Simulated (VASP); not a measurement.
Crystal: HgS.

```
CELL_PARAMETERS angstrom
4.14500 0.00000 0.00000
-2.07250 3.58968 0.00000
0.00000 0.00000 9.49600
ATOMIC_POSITIONS crystal
Hg 0.71980 0.00000 0.66667
Hg 0.00000 0.71980 0.33333
Hg 0.28020 0.28020 0.00000
S 0.48890 0.00000 0.16667
S 0.00000 0.48890 0.83333
S 0.51110 0.51110 0.50000
```

Measurements of this composition are mostly on another form, of space group No. 152.

```yaml
Program: VASP 6.6.1
Task: relaxation of cell and atoms
Functional: PBE
Dispersion: D3(BJ)
Potentials_or_basis: VASP PAW PBE potentials, release 64 (Hg, S)
Cutoff: 600 eV
k_mesh: 9 × 9 × 3
Occupations: gaussian, width 0.03 eV
Spin: no spin polarisation
```

At the start: pressure 2.3 GPa; volume 23.55 Å³/atom.

Task: How do energy, volume and symmetry change on relaxing?

Result: Over 15 steps the energy falls by 6.9 meV/atom and the volume is 23.81 Å³/atom (+1.1 %); space group P3_221 (No. 154, to 0.05 Å).

The path:
```tsv
step	energy change (eV)	largest force (eV/Å)	pressure (GPa)	volume (Å³)
1	0.0000	0.4198	2.25	141.29
2	-0.0225	0.1268	-1.39	148.17
3	-0.0365	0.0709	-0.10	145.46
4	-0.0365	0.0776	-0.09	145.38
5	-0.0374	0.0647	-0.03	145.16
6	-0.0390	0.0263	0.01	144.49
7	-0.0392	0.0333	0.04	144.20
8	-0.0394	0.0313	-0.08	144.31
9	-0.0395	0.0299	-0.15	144.39
10	-0.0396	0.0293	-0.16	144.35
11	-0.0399	0.0266	-0.13	144.22
12	-0.0404	0.0217	-0.10	143.96
13	-0.0411	0.0120	-0.04	143.43
14	-0.0411	0.0083	0.09	142.39
15	-0.0413	0.0025	0.03	142.85
```

Final structure:
```cif
data_structure
_symmetry_space_group_name_H-M 'P 1'
_symmetry_Int_Tables_number 1
_cell_length_a 4.1633
_cell_length_b 4.1633
_cell_length_c 9.5167
_cell_angle_alpha 90.000
_cell_angle_beta 90.000
_cell_angle_gamma 120.000
_cell_volume 142.85
loop_
_atom_site_label
_atom_site_type_symbol
_atom_site_fract_x
_atom_site_fract_y
_atom_site_fract_z
_atom_site_occupancy
Hg1 Hg 0.71054 0.00000 0.66667 1
Hg2 Hg 0.00000 0.71054 0.33333 1
Hg3 Hg 0.28946 0.28946 0.00000 1
S1 S 0.50102 0.00000 0.16667 1
S2 S 0.00000 0.50102 0.83333 1
S3 S 0.49898 0.49898 0.50000 1
```

The PBE+D3(BJ) cell relaxation behind this (6 atoms in its input) took 5.1 min of wall time on 2 MPI ranks of Intel Xeon 6975P-C (Granite Rapids). Launch command: `mpirun -np 2 vasp_std > vasp.out`. The host was shared with other jobs, which can slow a run.
